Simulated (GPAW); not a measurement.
# Mn3Si (Fm-3m) in GPAW: notebook

Aim: see how the results for Mn3Si move with the level of theory and the settings. Levels: PBEsol, PBEsol+D3, PBEsol+D3(BJ), PBEsol+D3(BJ)+ATM. Tasks: relaxation of cell and atoms.

All numbers are computed with GPAW 26.7.0; they aren't measurements. Logs are shortened: lines on timing, memory, paths and dates and some standing lists are left out, and cuts for length are marked. The log counts tension as positive stress, the text compression.

### 1 Starting point

It takes space group Fm-3m (No. 225, cubic). The conventional cell has a = 5.722 Å, b = 5.722 Å, c = 5.722 Å, α = 90.00°, β = 90.00°, γ = 90.00°. Mn (site symmetry -43m) has 4 Mn at 2.48 Å and 4 Si at 2.48 Å as nearest neighbours. Around Mn (site symmetry m-3m) lie 8 Mn at 2.48 Å. Around Si (site symmetry m-3m) lie 8 Mn at 2.48 Å.

### 2 Relaxation of cell and atoms, PBEsol, collinear spin, ferromagnetic start

Contents of run.py:

```python
from ase import Atoms
from ase.filters import FrechetCellFilter
from ase.io import write
from ase.optimize import BFGS
from gpaw import GPAW, PW, setup_paths

setup_paths.insert(0, '.')

atoms = Atoms(['Mn', 'Mn', 'Mn', 'Si'],
              cell=[[0.0, 2.861, 2.861],
                    [2.861, 0.0, 2.861],
                    [2.861, 2.861, 0.0]],
              scaled_positions=[[0.75, 0.75, 0.75],
                                [0.25, 0.25, 0.25],
                                [0.5, 0.5, 0.5],
                                [0.0, 0.0, 0.0]],
              pbc=True)
atoms.set_initial_magnetic_moments([4.0, 4.0, 4.0, 0.0])

calc = GPAW(mode=PW(600),
            xc='PBEsol',
            kpts={'size': (6, 6, 6), 'gamma': True},
            occupations={'name': 'fermi-dirac', 'width': 0.05},
            nbands=44,
            convergence={'density': 1e-05, 'forces': 0.0001},
            maxiter=150,
            txt='gpaw.txt')
atoms.calc = calc
opt = BFGS(FrechetCellFilter(atoms), trajectory='relax.traj', logfile='-')
done = opt.run(fmax=0.02, steps=60)
calc.write('gs.gpw')
write('result.traj', atoms)
print('Converged:', done)
print('Cell:', atoms.cell.cellpar().round(4))
print('Volume:', round(atoms.get_volume(), 4))
print(atoms.get_scaled_positions().round(5))
```

Potentials or basis: PAW data sets generated in the run's folder for this functional, pw.

The run is started by

```
> gpaw-setup -f PBEsol Mn Si
> OMP_NUM_THREADS=1 python run.py
```

gpaw.txt:

```text
__  _  _
 | _ |_)|_||  |
 |__||  | ||/\| - 26.7.0

Input parameters:
  mode=PW(ecut=600.0),
  convergence={'density': 1e-05, 'forces': 0.0001},
  kpts=MonkhorstPack(size=(6, 6, 6), gamma=True),
  maxiter=150,
  nbands=44,
  occupations=Occupations(name='fermi-dirac', width=0.05),
  xc=XC(name='PBEsol')

Diagonalizing LCAO Hamiltonian
Converting LCAO to pw mode

                    Mn

                Mn

           Mn

       Si

Atoms  # Å, Bohr magnetons
|   | symbol |        x |        y |        z |    initial magnetic moments |
|---|--------|----------|----------|----------|-----------------------------|
| 0 |     Mn | 4.291500 | 4.291500 | 4.291500 | ( 0.0000,  0.0000,  4.0000) |
| 1 |     Mn | 1.430500 | 1.430500 | 1.430500 | ( 0.0000,  0.0000,  4.0000) |
| 2 |     Mn | 2.861000 | 2.861000 | 2.861000 | ( 0.0000,  0.0000,  4.0000) |
| 3 |     Si | 0.000000 | 0.000000 | 0.000000 | ( 0.0000,  0.0000,  0.0000) |

Unit cell  # Å
| periodic |        x |        y |        z |  lengths |    angles |
|----------|----------|----------|----------|----------|-----------|
|      yes | 0.000000 | 2.861000 | 2.861000 | 4.046065 | 60.000000 |
|      yes | 2.861000 | 0.000000 | 2.861000 | 4.046065 | 60.000000 |
|      yes | 2.861000 | 2.861000 | 0.000000 | 4.046065 | 60.000000 |

Number of symmetries: 48
Symmetry operations  # r_c * U_cc + t_c -> r_c
|    | kind |            matrix            |
|----|------|------------------------------|
|  0 |  σ   |  1, 0, 0,  1, 0,-1,  1,-1, 0 |
|  1 |  C2  |  1, 0, 0,  1,-1, 0,  1, 0,-1 |
|  2 |  E   |  1, 0, 0,  0, 1, 0,  0, 0, 1 |
|  3 |  σ   |  1, 0, 0,  0, 0, 1,  0, 1, 0 |
|  4 |  C4  |  1, 0,-1,  1, 0, 0,  1,-1, 0 |
|  5 |  S6  |  1, 0,-1,  1,-1, 0,  1, 0, 0 |
|  6 |  σ   |  1, 0,-1,  0, 1,-1,  0, 0,-1 |
|  7 |  C3  |  1, 0,-1,  0, 0,-1,  0, 1,-1 |
|  8 |  S6  |  1,-1, 0,  1, 0, 0,  1, 0,-1 |
[... 173 lines left out ...]
SCF iterations
|iter     | |      energy | eigst |  dens |force |  magmom |
|---------|-|-------------|-------|-------|------|---------|
|iter:   1| |  -35.538289 | +0.53 |       |      | +12.0239|
|iter:   2| |  -35.725878 | -1.68 | -0.98 |      | +11.8276|
|iter:   3| |  -36.914174 | -2.13 | -1.01 |      | +10.0080|
|iter:   4| |  -39.429166 | -1.67 | -1.07 |      |  +7.6095|
|iter:   5| |  -37.636508 | -1.66 | -0.76 |      |  +6.4613|
|iter:   6| |  -37.710721 | -1.94 | -1.23 |      |  +4.4037|
|iter:   7| |  -37.962701 | -2.60 | -1.43 |      |  +2.7062|
[... 397 lines left out ...]
| 1 |     Mn |  1.392737 | 1.392737 |  1.392737 | ( 0.0000,  0.0000, -0.7678) |
| 2 |     Mn |  2.785475 | 2.785475 |  2.785475 | ( 0.0000,  0.0000,  2.4847) |
| 3 |     Si | -0.000000 | 0.000000 | -0.000000 | ( 0.0000,  0.0000,  0.0369) |

Unit cell  # Å
| periodic |        x |         y |         z |  lengths |    angles |
|----------|----------|-----------|-----------|----------|-----------|
|      yes | 0.000000 |  2.785475 |  2.785475 | 3.939256 | 60.000000 |
|      yes | 2.785475 | -0.000000 |  2.785475 | 3.939256 | 60.000000 |
|      yes | 2.785475 |  2.785475 | -0.000000 | 3.939256 | 60.000000 |

Number of symmetries: 48
Symmetry operations  # r_c * U_cc + t_c -> r_c
|    | kind |            matrix            |
|----|------|------------------------------|
|  0 |  σ   |  1, 0, 0,  1, 0,-1,  1,-1, 0 |
|  1 |  C2  |  1, 0, 0,  1,-1, 0,  1, 0,-1 |
|  2 |  E   |  1, 0, 0,  0, 1, 0,  0, 0, 1 |
|  3 |  σ   |  1, 0, 0,  0, 0, 1,  0, 1, 0 |
|  4 |  C4  |  1, 0,-1,  1, 0, 0,  1,-1, 0 |
|  5 |  S6  |  1, 0,-1,  1,-1, 0,  1, 0, 0 |
|  6 |  σ   |  1, 0,-1,  0, 1,-1,  0, 0,-1 |
|  7 |  C3  |  1, 0,-1,  0, 0,-1,  0, 1,-1 |
|  8 |  S6  |  1,-1, 0,  1, 0, 0,  1, 0,-1 |
[... 175 lines left out ...]
|---------|-|-------------|-------|-------|------|---------|
|iter:   1| |  -38.590652 | -0.61 |       |      |  +1.0328|
|iter:   2| |  -38.510625 | -2.87 | -1.44 |      |  +1.0334|
|iter:   3| |  -38.389921 | -2.80 | -1.52 |      |  +1.0381|
|iter:   4| |  -38.420160 | -3.54 | -1.84 |      |  +1.0384|
|iter:   5| |  -38.379249 | -3.85 | -1.78 |      |  +1.0407|
|iter:   6| |  -38.382418 | -4.20 | -2.16 |      |  +1.0463|
|iter:   7| |  -38.384899c| -4.91 | -2.48 |      |  +1.0547|
|iter:   8| |  -38.385902c| -4.98 | -2.67 |      |  +1.0664|
|iter:   9| |  -38.385902c| -5.32 | -2.90 |      |  +1.0767|
|iter:  10| |  -38.385900c| -7.05 | -3.53 |      |  +1.0784|
|iter:  11| |  -38.385886c| -7.64c| -3.99 |      |  +1.0797|
|iter:  12| |  -38.385884c| -8.26c| -4.75 |      |  +1.0800|
|iter:  13| |  -38.385885c| -7.78c| -5.00 |      |  +1.0800|
|iter:  14| |  -38.385885c| -9.64c| -5.94c|      |  +1.0800|
|iter:  15| |  -38.385885c|-10.15c| -6.64c|-16.75c|  +1.0800|

Converged in 15 steps
Energy contributions relative to reference atoms: (reference = -102321.634747)

Energy contributions:
  Kinetic:           8.839852
  Coulomb:          -5.453519
  Zero:              0.606151
  External:          0.000000
  Xc:              -42.362266
  Entropy:          -0.032205
  Spinorbit:         0.000000
  ----------------------------
  Free energy:     -38.401987
  Extrapolated:    -38.385885
[... 64 lines left out ...]
       Si

Atoms  # Å, Bohr magnetons
|   | symbol |         x |        y |         z |    initial magnetic moments |
|---|--------|-----------|----------|-----------|-----------------------------|
| 0 |     Mn |  4.187549 | 4.187549 |  4.187549 | ( 0.0000,  0.0000, -0.5737) |
| 1 |     Mn |  1.395850 | 1.395850 |  1.395850 | ( 0.0000,  0.0000, -0.5737) |
| 2 |     Mn |  2.791699 | 2.791699 |  2.791699 | ( 0.0000,  0.0000,  2.1570) |
| 3 |     Si | -0.000000 | 0.000000 | -0.000000 | ( 0.0000,  0.0000,  0.0296) |

Unit cell  # Å
| periodic |         x |         y |         z |  lengths |    angles |
|----------|-----------|-----------|-----------|----------|-----------|
|      yes | -0.000000 |  2.791699 |  2.791699 | 3.948059 | 60.000000 |
|      yes |  2.791699 | -0.000000 |  2.791699 | 3.948059 | 60.000000 |
|      yes |  2.791699 |  2.791699 | -0.000000 | 3.948059 | 60.000000 |

Number of symmetries: 48
Symmetry operations  # r_c * U_cc + t_c -> r_c
|    | kind |            matrix            |
|----|------|------------------------------|
|  0 |  σ   |  1, 0, 0,  1, 0,-1,  1,-1, 0 |
|  1 |  C2  |  1, 0, 0,  1,-1, 0,  1, 0,-1 |
|  2 |  E   |  1, 0, 0,  0, 1, 0,  0, 0, 1 |
|  3 |  σ   |  1, 0, 0,  0, 0, 1,  0, 1, 0 |
|  4 |  C4  |  1, 0,-1,  1, 0, 0,  1,-1, 0 |
|  5 |  S6  |  1, 0,-1,  1,-1, 0,  1, 0, 0 |
|  6 |  σ   |  1, 0,-1,  0, 1,-1,  0, 0,-1 |
|  7 |  C3  |  1, 0,-1,  0, 0,-1,  0, 1,-1 |
|  8 |  S6  |  1,-1, 0,  1, 0, 0,  1, 0,-1 |
[... 242 lines left out ...]
No gap
No difference between direct/indirect transitions

Stress tensor  # eV/Ang^3
|         x |         y |        z |
|-----------|-----------|----------|
|  0.000861 | -0.000000 | 0.000000 |
| -0.000000 |  0.000861 | 0.000000 |
|  0.000000 |  0.000000 | 0.000861 |

Forces  # eV/Ang
|        x |        y |        z |
|----------|----------|----------|
|  0.00000 | -0.00000 |  0.00000 |  # Mn   0
| -0.00000 |  0.00000 | -0.00000 |  # Mn   1
| -0.00000 |  0.00000 |  0.00000 |  # Mn   2
| -0.00000 |  0.00000 |  0.00000 |  # Si   3

# Writing to gs.gpw (mode='')
```

Run time: 10 min. Hardware: 1 thread of Arm Neoverse V1, shared host; peak memory 0.28 GiB.

Results:

- Free energy: -38.4032 eV
- Relaxed volume: 10.88 Å³/atom
- Relaxed cell: a = 3.948 Å, b = 3.948 Å, c = 3.948 Å, α = 60.00°, β = 60.00°, γ = 60.00°
- Space group after relaxing (to 0.05 Å): Fm-3m (No. 225)
- Energy gained by relaxing: 39.9 meV/atom
- Ionic steps: 4
- Pressure after relaxing: -0.1 GPa
- Band gap on the k mesh: none (metal or under the smearing width)
- Net moment: 1.07 μB per cell
- Site moments: Mn -0.59, +2.19; Si +0.03 μB

The path:
| step | energy change (eV) | largest force (eV/Å) | pressure (GPa) | volume (Å³) |
| --- | --- | --- | --- | --- |
| 1 | 0.0000 | 0.0000 | -14.48 | 46.84 |
| 2 | -0.0442 | 0.0000 | -12.58 | 46.31 |
| 3 | -0.1583 | 0.0000 | 1.45 | 43.22 |
| 4 | -0.1598 | 0.0000 | -0.14 | 43.51 |

Final structure:
```cif
data_structure
_symmetry_space_group_name_H-M 'P 1'
_symmetry_Int_Tables_number 1
_cell_length_a 3.9481
_cell_length_b 3.9481
_cell_length_c 3.9481
_cell_angle_alpha 60.000
_cell_angle_beta 60.000
_cell_angle_gamma 60.000
_cell_volume 43.51
loop_
_atom_site_label
_atom_site_type_symbol
_atom_site_fract_x
_atom_site_fract_y
_atom_site_fract_z
_atom_site_occupancy
Mn1 Mn 0.75000 0.75000 0.75000 1
Mn2 Mn 0.25000 0.25000 0.25000 1
Mn3 Mn 0.50000 0.50000 0.50000 1
Si1 Si 0.00000 0.00000 0.00000 1
```

Caveat: each step starts from the last one's moments, so a moment once lost doesn't come back; the real-space grid changes only in steps as the cell moves.

### 3 Relaxation of cell and atoms, PBEsol+D3, collinear spin, ferromagnetic start

run.py, as its differences from that of step 2:

```diff
@@ -1,2 +1,3 @@
 from ase import Atoms
+from ase.calculators.mixing import SumCalculator
 from ase.filters import FrechetCellFilter
@@ -4,2 +5,3 @@
 from ase.optimize import BFGS
+from dftd3.ase import DFTD3
 from gpaw import GPAW, PW, setup_paths
@@ -27,3 +29,3 @@
             txt='gpaw.txt')
-atoms.calc = calc
+atoms.calc = SumCalculator([calc, DFTD3(method='pbesol', damping='d3zero')])
 opt = BFGS(FrechetCellFilter(atoms), trajectory='relax.traj', logfile='-')
```

Potentials or basis: PAW data sets generated in the run's folder for this functional, pw.

The run is started by

```
> gpaw-setup -f PBEsol Mn Si
> OMP_NUM_THREADS=1 python run.py
```

Run time: 11 min. Hardware: 1 thread of Arm Neoverse V1, shared host; peak memory 0.29 GiB.

It converged, with:

| Quantity | Value |
| --- | --- |
| Free energy | -39.4539 eV |
| Relaxed volume | 10.67 Å³/atom |
| Relaxed cell | a = 3.922 Å, b = 3.922 Å, c = 3.922 Å, α = 60.00°, β = 60.00°, γ = 60.00° |
| Space group after relaxing (to 0.05 Å) | Fm-3m (No. 225) |
| Energy gained by relaxing | 65.7 meV/atom |
| Ionic steps | 4 |
| Pressure after relaxing | -0.3 GPa |
| Band gap on the k mesh | none (metal or under the smearing width) |
| Net moment | 1.09 μB per cell |
| Site moments | Mn -0.54, +2.09; Si +0.03 μB |
| Dispersion energy per atom | -0.266 eV |

The path:
| step | energy change (eV) | largest force (eV/Å) | pressure (GPa) | volume (Å³) |
| --- | --- | --- | --- | --- |
| 1 | 0.0000 | 0.0000 | -18.48 | 46.84 |
| 2 | -0.0722 | 0.0000 | -16.16 | 46.16 |
| 3 | -0.2584 | 0.0000 | 2.65 | 42.17 |
| 4 | -0.2628 | 0.0000 | -0.27 | 42.67 |

Final structure:
```cif
data_structure
_symmetry_space_group_name_H-M 'P 1'
_symmetry_Int_Tables_number 1
_cell_length_a 3.9223
_cell_length_b 3.9223
_cell_length_c 3.9223
_cell_angle_alpha 60.000
_cell_angle_beta 60.000
_cell_angle_gamma 60.000
_cell_volume 42.67
loop_
_atom_site_label
_atom_site_type_symbol
_atom_site_fract_x
_atom_site_fract_y
_atom_site_fract_z
_atom_site_occupancy
Mn1 Mn 0.75000 0.75000 0.75000 1
Mn2 Mn 0.25000 0.25000 0.25000 1
Mn3 Mn 0.50000 0.50000 0.50000 1
Si1 Si 0.00000 0.00000 0.00000 1
```

Levels at points of the mesh, in eV from the Fermi level:
Spin up:
| k point | band 22 | band 23 | band 24 | band 25 | band 26 | band 27 | band 28 | band 29 |
| --- | --- | --- | --- | --- | --- | --- | --- | --- |
| (0.00, 0.00, 0.00) | 0.06 | 0.06 | 0.72 | 0.72 | 0.72 | 1.42 | 1.42 | 4.41 |
| (0.50, 0.50, 0.00) | -1.96 | -0.72 | -0.27 | -0.27 | 0.31 | 0.76 | 0.99 | 0.99 |
| (0.50, 0.50, 0.50) | -0.68 | -0.68 | -0.66 | -0.07 | -0.07 | 0.67 | 0.67 | 1.00 |
Spin down:
| k point | band 21 | band 22 | band 23 | band 24 | band 25 | band 26 | band 27 | band 28 |
| --- | --- | --- | --- | --- | --- | --- | --- | --- |
| (0.00, 0.00, 0.00) | -1.67 | 0.26 | 0.26 | 0.26 | 1.06 | 1.06 | 1.75 | 1.75 |
| (0.50, 0.50, 0.00) | -2.16 | -0.66 | -0.66 | 0.08 | 0.14 | 0.94 | 1.00 | 1.47 |
| (0.50, 0.50, 0.50) | -2.03 | -1.14 | -1.14 | -1.06 | 1.01 | 1.01 | 1.57 | 1.62 |

Caveat: each step starts from the last one's moments, so a moment once lost doesn't come back; the real-space grid changes only in steps as the cell moves; pairwise dispersion overbinds metals, which lowers pressure and volume.

### 4 Relaxation of cell and atoms, PBEsol+D3(BJ), collinear spin, ferromagnetic start

run.py, as its differences from that of step 3:

```diff
@@ -29,3 +29,3 @@
             txt='gpaw.txt')
-atoms.calc = SumCalculator([calc, DFTD3(method='pbesol', damping='d3zero')])
+atoms.calc = SumCalculator([calc, DFTD3(method='pbesol', damping='d3bj')])
 opt = BFGS(FrechetCellFilter(atoms), trajectory='relax.traj', logfile='-')
```

The run is started by

```
> gpaw-setup -f PBEsol Mn Si
> OMP_NUM_THREADS=1 python run.py
```

Run time: 11 min. Hardware: 1 thread of Arm Neoverse V1, shared host; peak memory 0.32 GiB.

The run converged. Its results:

- Free energy: -39.9702 eV
- Relaxed volume: 10.61 Å³/atom
- Relaxed cell: a = 3.915 Å, b = 3.915 Å, c = 3.915 Å, α = 60.00°, β = 60.00°, γ = 60.00°
- Space group after relaxing (to 0.05 Å): Fm-3m (No. 225)
- Energy gained by relaxing: 72.2 meV/atom
- Ionic steps: 5
- Pressure after relaxing: 0.0 GPa
- Band gap on the k mesh: none (metal or under the smearing width)
- Net moment: 1.09 μB per cell
- Site moments: Mn -0.52, +2.07; Si +0.03 μB
- Dispersion energy per atom: -0.397 eV

Step by step:
```tsv
step	energy change (eV)	largest force (eV/Å)	pressure (GPa)	volume (Å³)
1	0.0000	0.0000	-19.42	46.84
2	-0.0798	0.0000	-17.00	46.13
3	-0.2836	0.0000	2.95	41.95
4	-0.2889	0.0000	-0.30	42.50
5	-0.2888	0.0000	-0.01	42.44
```

Final structure:
```
CELL_PARAMETERS angstrom
0.00000 2.76862 2.76862
2.76862 0.00000 2.76862
2.76862 2.76862 0.00000
ATOMIC_POSITIONS crystal
Mn 0.75000 0.75000 0.75000
Mn 0.25000 0.25000 0.25000
Mn 0.50000 0.50000 0.50000
Si 0.00000 0.00000 0.00000
```

Levels at points of the mesh, in eV from the Fermi level:
Spin up:
| k point | band 21 | band 22 | band 23 | band 24 | band 25 | band 26 | band 27 | band 28 | band 29 | band 30 |
| --- | --- | --- | --- | --- | --- | --- | --- | --- | --- | --- |
| (0.00, 0.00, 0.00) | -2.68 | 0.07 | 0.07 | 0.72 | 0.72 | 0.72 | 1.42 | 1.42 | 4.47 | 5.32 |
| (0.50, 0.50, 0.00) | -2.24 | -1.98 | -0.71 | -0.28 | -0.28 | 0.32 | 0.76 | 0.99 | 0.99 | 1.36 |
| (0.50, 0.50, 0.50) | -1.82 | -0.70 | -0.70 | -0.67 | -0.07 | -0.07 | 0.68 | 0.68 | 1.01 | 5.15 |
Spin down:
| k point | band 22 | band 23 | band 24 | band 25 | band 26 | band 27 |
| --- | --- | --- | --- | --- | --- | --- |
| (0.00, 0.00, 0.00) | 0.26 | 0.26 | 0.26 | 1.08 | 1.08 | 1.74 |
| (0.50, 0.50, 0.00) | -0.65 | -0.65 | 0.05 | 0.15 | 0.94 | 1.01 |
| (0.50, 0.50, 0.50) | -1.14 | -1.14 | -1.06 | 1.01 | 1.01 | 1.57 |

Caveat: each step starts from the last one's moments, so a moment once lost doesn't come back; the real-space grid changes only in steps as the cell moves; pairwise dispersion overbinds metals, which lowers pressure and volume.

(Continued in part 2 of 2.)
